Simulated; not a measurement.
# ZrTiN2 (P4/mmm): notebook

Runs on ZrTiN2. Level: PBEsol. Tasks: elastic constants, density of states.

Program: an electronic-structure code. These are calculated values, not measurements. Logs are shortened: lines on timing, memory, paths and dates and some standing lists are left out, and cuts for length are marked.

**1. Starting point**

The structure is tetragonal, space group P4/mmm (No. 123). Conventional cell: a = 3.159 Å, b = 3.159 Å, c = 4.460 Å, α = 90.00°, β = 90.00°, γ = 90.00°. Zr (site symmetry 4/mmm) is surrounded by 6 N at 2.23 Å. Ti (site symmetry 4/mmm) has 6 N at 2.23 Å as nearest neighbours. N (site symmetry 4/mmm) is surrounded by 2 Ti at 2.23 Å and 4 Zr at 2.23 Å. N (site symmetry 4/mmm) is surrounded by 2 Zr at 2.23 Å and 4 Ti at 2.23 Å.

The cell comes from a database or a generator and needn't be the stable form of this composition.

**2. Elastic constants, PBEsol**

The input, input.yaml:

```yaml
crystal:
  lattice:
    - [3.158743, 0.0, 0.0]
    - [0.0, 3.158743, 0.0]
    - [0.0, 0.0, 4.459663]
  atoms:
    - { symbol: Zr, position: [0.0, 0.0, 0.0] }
    - { symbol: Ti, position: [0.5, 0.5, 0.5] }
    - { symbol: "N", position: [0.5, 0.5, 0.0] }
    - { symbol: "N", position: [0.0, 0.0, 0.5] }
hamiltonian:
  xc: pbesol
  pseudopotentials: { kind: paw }
kpoints:
  mp_grid: { grid: [8, 8, 6] }
scf:
  occupations: { method: fermi_dirac, width: 0.05 }
output:
  forces: true
  stress: true
elastic:
  mode: relaxed_ion
  stencil: two_point
```

Potentials or basis: built-in PAW.

Started as:

```bash
$ dft run input.yaml --threads 2 --pin off --max-ram 5632MiB --backend cpu --events-out ev --progress --plain --runs-dir out
```

What it wrote:

```text
Warning: RAYON_NUM_THREADS=2 ignored (pool sized by the plan → 2); use --threads N
Engine: dft, aarch64-unknown-linux-gnu
Pseudopotentials: kind: paw
Pseudopotential: Zr, paw, valence charge 12, recommended cutoff 420 eV (normal), Zr.paw
Pseudopotential: Ti, paw, valence charge 12, recommended cutoff 420 eV (normal), Ti.paw
Pseudopotential: N, paw, valence charge 5, recommended cutoff 420 eV (normal), N.paw
Functional definition: PBEsol
  exchange = pbesol_x
  correlation = pbesol_c
Crystal: 4 atoms, lattice volume = 44.497 Å³
Basis set: ecut = 420 eV, 855 PW (Γ), exchange–correlation on 48×48×60 points (8 copies of the dense FFT grid, shifted against one another)
Bands: 21, of which v1, the nominal top of the filled ones, is band 17 counted from 1 (16 counted from 0)
Symmetry: 16 space group operations
Space group: P4/mmm (ITA 123), of the structure as read, at distance tolerance 3.5e-5 Å
k-points: 60 of 384
Non-local potential: Zr, projectors of the file, l = 0: 3, l = 1: 2, l = 2: 2, l = 3: 2
Non-local potential: Ti, projectors of the file, l = 0: 3, l = 1: 2, l = 2: 3, l = 3: 1
Non-local potential: N, projectors of the file, l = 0: 2, l = 1: 2, l = 2: 1
PAW form: soft (Blöchl's): semilocal exchange-correlation on the pseudo side does not see the compensation charge
PAW frozen core: Zr, regenerated for the run's functional, and the local potential with it (the file was generated under x = pbe(κ = 0.804, μ = 0.2195149727645171), c = pbe(β = 0.06672455060314922))
PAW frozen core: Ti, regenerated for the run's functional, and the local potential with it (the file was generated under x = pbe(κ = 0.804, μ = 0.2195149727645171), c = pbe(β = 0.06672455060314922))
PAW frozen core: N, regenerated for the run's functional, and the local potential with it (the file was generated under x = pbe(κ = 0.804, μ = 0.2195149727645171), c = pbe(β = 0.06672455060314922))
PAW one-centre angular grid: Zr, 590 points (default); XC on 64 Gauss nodes
PAW one-centre angular grid: Ti, 590 points (default); XC on 64 Gauss nodes
PAW one-centre angular grid: N, 110 points (default); XC on 64 Gauss nodes
Initial density: superposition of atomic densities (neutral atoms: chi_scale 0, normalization atom), corrected by the library's trained network
Initial wavefunctions: pseudopotential atomic-orbital guess
Functional: x = pbesol(κ = 0.804, μ = 0.12345679012345678), c = pbesol(β = 0.046)
SCF iter   1: F=—  HF=-7366.819242 eV  |F-HF|=—  |Δ(HF+E_count)|=         —  Δρ=1.35e-2  dr2=9.07e-2  ethr=1.77e-3  ⟨swp⟩=4.6  Hψ=5318  notcnv=0
preconditioner: auto → Kerker (q_TF=auto, 2.609 Å⁻¹)  [metal: Δε(μ)=0.045 eV  Ē_g=8.237 eV  σ=0.050 eV  W_gap=0.21  n_scr=14 (ndim 8)  ℏωp=23.6 eV  f_vac=0.000  D(μ)=2.72/eV (n_scr^D=28)]
SCF iter   2: F=—  HF=-7366.799034 eV  |F-HF|=—  |Δ(HF+E_count)|=   2.02e-2  Δρ=4.18e-3  dr2=1.06e-2  ethr=2.67e-4  ⟨swp⟩=2.1  Hψ=2051  notcnv=0
[... 125 lines left out ...]
  E_smearing   = -0.021408  (= −TS)
  E_closure    = -0.000000  (closes the sum)
  Σ components = -7366.796770   (vs F -7366.796770, Δ=0.00e0)
--- Forces (eV/Å), atoms counted from 1 ---
  atom   1  Zr    -0.00000000    -0.00000000     0.00000000
  atom   2  Ti     0.00000000     0.00000000     0.00000000
  atom   3  N      0.00000000    -0.00000000     0.00000000
  atom   4  N     -0.00000000     0.00000000     0.00000000
  max |Σ_I F_I| component: 5.07e-29 eV/Å
--- Stress (GPa, compression-positive) ---
      -10.149053       0.000000       0.000000
        0.000000     -10.149053       0.000000
        0.000000       0.000000      -9.548529
  P = ⅓ Tr σ = -9.9489 GPa (-99.489 kbar)
--- Band table (eV; the first three rows and the last of 60) ---
  k-point 0: bands = ["-41.0113", "-32.4745", "-17.4016", "-17.3004", "-17.3004", "-10.7178", "-10.3693", "-10.3693", "0.3100", "1.2011", "11.6370", "13.5011", "13.5823", "13.5823", "14.3741", "14.3741", "14.4324", "16.1611", "16.1611", "16.1970", "17.3217"]
  k-point 1: bands = ["-41.0112", "-32.4745", "-17.4014", "-17.3000", "-17.3000", "-10.7475", "-10.3697", "-10.3697", "0.4760", "1.2893", "11.3199", "13.2940", "13.5282", "13.5282", "13.6341", "14.0691", "14.0691", "15.9569", "16.6666", "16.6666", "17.3587"]
  k-point 2: bands = ["-41.0110", "-32.4747", "-17.4009", "-17.2993", "-17.2993", "-10.8059", "-10.3705", "-10.3705", "0.8211", "1.4869", "10.7859", "11.7020", "13.4200", "13.4200", "13.6758", "13.6758", "14.0109", "15.3784", "17.4382", "17.5386", "17.5386"]
  k-point 59: bands = ["-40.9774", "-32.3417", "-17.4600", "-17.4600", "-17.3657", "-10.9753", "-10.9753", "-10.6631", "1.2353", "2.2492", "11.1150", "11.1150", "11.4048", "11.4307", "12.3739", "12.3739", "17.1812", "17.1812", "18.3083", "18.3083", "18.5616"]
--- Elastic constants: 4 strain directions × 2 members + reference (group order 16) ---
  dense FFT box of the reference and of every strained cell: 24×24×30
  strains applied: 11, 33, 23, 12; error gains: componentwise 1.00 (the most a stress slope's error grows in a printed constant), spectral 1.41 (1 for all six strains in a standard setting)
  C = ∂σ_k/∂η_j (tension-positive GPa; Voigt order 11 22 33 23 13 12):
       408.067    169.730    116.232      0.000      0.000     -0.000
       169.730    408.067    116.232      0.000      0.000     -0.000
       116.810    116.810    467.933      0.000      0.000     -0.000
         0.000      0.000      0.000    116.046      0.000      0.000
         0.000      0.000      0.000      0.000    116.046      0.000
        -0.000     -0.000      0.000      0.000      0.000    147.151
  reference stress σ⁰ (GPa):     10.149     10.149      9.549     -0.000     -0.000     -0.000
  C* (energy form; C + prestress term) asymmetry max|C*_kj − C*_jk| = 2.291e-2 GPa — a small one proves nothing (zero by symmetry where the batch's group is 432, −43m or m−3m); a large one is finite-difference/SCF noise where every solve meets its electron count
  moduli (Voigt/Reuss/Hill, GPa): K = 232.18/232.17/232.17   G = 134.60/131.06/132.83   E = 334.67   ν = 0.260
  mechanically stable: yes (min eigenvalue of sym C = 116.05 GPa)
  strain η (Voigt 11):  stress-route row diagonal C_11 = 408.07 GPa, energy-path curvature d²(F+E_count+ΔE)/dδ²/Ω₀ = 407.89 GPa
         δ    σ_11 (GPa)             F (eV)   n_scf  n_hpsi   n_pw
    -2.000e-3       9.3283       -7366.8021705       9   41406    888   relax 0 steps, max|allowed force component| 2.05e-29 eV/Å
     2.000e-3      10.9606       -7366.7908832       8   41548    888   relax 0 steps, max|allowed force component| 2.37e-30 eV/Å
  strain η (Voigt 33):  stress-route row diagonal C_33 = 467.93 GPa, energy-path curvature d²(F+E_count+ΔE)/dδ²/Ω₀ = 468.30 GPa
         δ    σ_33 (GPa)             F (eV)   n_scf  n_hpsi   n_pw
    -2.000e-3       8.6008       -7366.8017941       9   24527    888   relax 0 steps, max|allowed force component| 3.81e-29 eV/Å
     2.000e-3      10.4726       -7366.7911530       6   20400    892   relax 0 steps, max|allowed force component| 7.28e-29 eV/Å
  strain η (Voigt 23):  stress-route row diagonal C_44 = 116.05 GPa, energy-path curvature d²(F+E_count+ΔE)/dδ²/Ω₀ = 111.36 GPa
         δ    σ_23 (GPa)             F (eV)   n_scf  n_hpsi   n_pw
    -2.000e-3      -0.2321       -7366.7966773       8   52469    888   relax 0 steps, max|allowed force component| 9.07e-29 eV/Å
     2.000e-3       0.2321       -7366.7966773       7   46915    888   relax 0 steps, max|allowed force component| 1.48e-28 eV/Å
  strain η (Voigt 12):  stress-route row diagonal C_66 = 147.15 GPa, energy-path curvature d²(F+E_count+ΔE)/dδ²/Ω₀ = 142.19 GPa
         δ    σ_12 (GPa)             F (eV)   n_scf  n_hpsi   n_pw
    -2.000e-3      -0.2943       -7366.7966879       8   33084    888   relax 0 steps, max|allowed force component| 1.02e-29 eV/Å
     2.000e-3       0.2943       -7366.7966879       7   29344    888   relax 0 steps, max|allowed force component| 9.86e-31 eV/Å
```

Run time: 21 s. Hardware: 2 threads of Arm Neoverse V2, shared host; peak memory 0.43 GiB.

What came out:

```
Free energy            : -7366.7968 eV
Pressure               : -9.9 GPa
Band gap on the k mesh : none (metal or under the smearing width)
Voigt bulk modulus     : 232 GPa
```

Levels at points of the mesh, in eV from the Fermi level:
| k point | band 14 | band 15 | band 16 | band 17 | band 18 | band 19 | band 20 | band 21 |
| --- | --- | --- | --- | --- | --- | --- | --- | --- |
| (0.00, 0.00, 0.00) | -3.05 | -2.26 | -2.26 | -2.20 | -0.48 | -0.48 | -0.44 | 0.69 |
| (0.00, 0.00, -0.50) | -3.27 | -3.10 | -3.10 | -2.22 | -1.76 | 0.84 | 1.35 | 1.35 |
| (0.00, -0.50, 0.00) | -5.30 | -4.68 | -4.03 | 0.63 | 1.13 | 1.36 | 2.17 | 2.36 |
| (0.00, -0.50, -0.50) | -5.67 | -5.04 | -5.02 | 1.36 | 1.48 | 1.66 | 3.42 | 3.61 |
| (-0.50, -0.50, 0.00) | -3.08 | -3.08 | -2.94 | -2.94 | -2.58 | 1.51 | 1.92 | 2.07 |
| (-0.50, -0.50, -0.50) | -5.21 | -4.26 | -4.26 | 0.54 | 0.54 | 1.67 | 1.67 | 1.93 |

Elastic tensor in Voigt notation (GPa, in the Cartesian axes of the cell as first typed):
```
408 170 116   0   0   0
170 408 116   0   0   0
117 117 468   0   0   0
  0   0   0 116   0   0
  0   0   0   0 116   0
  0   0   0   0   0 147
```

Caveat: the cell is more than 3 GPa from zero pressure, which shifts response properties; elastic constants of metals need much finer meshes, so these are rough; the pressure holds a Pulay correction of +0.4 GPa for the finite cutoff; the PAW data sets come from PBE, with cores solved anew for the run's functional, which leaves a small shift of forces and pressure.

**3. Density of states, PBEsol**

Edit input.yaml of step 2 so:

```diff
@@ -17,2 +17,3 @@
   occupations: { method: fermi_dirac, width: 0.05 }
+  n_extra_bands: 10
 output:
@@ -20,4 +21,3 @@
   stress: true
-elastic:
-  mode: relaxed_ion
-  stencil: two_point
+  eigenvalues: true
+  dos: { projected: false, de: 0.05, nscf_kmesh: { grid: [12, 12, 9] } }
```

Potentials or basis: built-in PAW.

Started as:

```bash
$ dft run input.yaml --threads 2 --pin off --max-ram 5632MiB --backend cpu --events-out ev --progress --plain --runs-dir out
```

Run time: 3.2 s. Hardware: 2 threads of Arm Neoverse V2, shared host; peak memory 0.37 GiB.

The run converged. Its results:

```yaml
Free_energy: -7366.7968 eV
Pressure: -9.9 GPa
Band_gap_on_the_k_mesh: none (metal or under the smearing width)
Density_of_states_at_the_Fermi_level: 1.73 states/eV per cell
```

Stress tensor (GPa, compression positive):
```
-10.15   0.00   0.00
  0.00 -10.15   0.00
  0.00   0.00  -9.55
```

Levels at points of the mesh, in eV from the Fermi level:
```tsv
k point	band 13	band 14	band 15	band 16	band 17	band 18	band 19	band 20	band 21	band 22
(0.00, 0.00, 0.00)	-3.05	-3.05	-2.26	-2.26	-2.20	-0.48	-0.48	-0.44	0.69	0.84
(0.00, 0.00, -0.50)	-3.27	-3.27	-3.10	-3.10	-2.22	-1.76	0.84	1.35	1.35	2.45
(0.00, -0.50, 0.00)	-5.50	-5.30	-4.68	-4.03	0.63	1.13	1.36	2.17	2.36	2.39
(0.00, -0.50, -0.50)	-5.71	-5.67	-5.04	-5.02	1.36	1.48	1.66	3.42	3.61	3.62
(-0.50, -0.50, 0.00)	-3.54	-3.08	-3.08	-2.94	-2.94	-2.58	1.51	1.92	2.07	3.12
(-0.50, -0.50, -0.50)	-5.23	-5.21	-4.26	-4.26	0.54	0.54	1.67	1.67	1.93	2.31
```

States per cell in windows of 0.5 eV (zero at the Fermi level; states under -8 eV left out):
```tsv
from (eV)	total
-8.0	0.04
-7.5	0.23
-7.0	0.66
-6.5	1.12
-6.0	1.08
-5.5	1.95
-5.0	2.92
-4.5	1.89
-4.0	1.24
-3.5	0.71
-3.0	0.16
-2.5	0.10
-2.0	0.20
-1.5	0.33
-1.0	0.47
-0.5	0.74
0.0	0.99
0.5	1.43
1.0	1.70
1.5	1.57
2.0	1.35
2.5	1.85
3.0	2.67
3.5	1.48
4.0	1.04
4.5	0.72
5.0	0.80
5.5	0.86
6.0	0.91
6.5	0.68
7.0	0.56
7.5	0.44
```

Caveat: the pressure holds a Pulay correction of +0.4 GPa for the finite cutoff; the PAW data sets come from PBE, with cores solved anew for the run's functional, which leaves a small shift of forces and pressure; the density of states is complete only up to the lowest level of the last band computed.
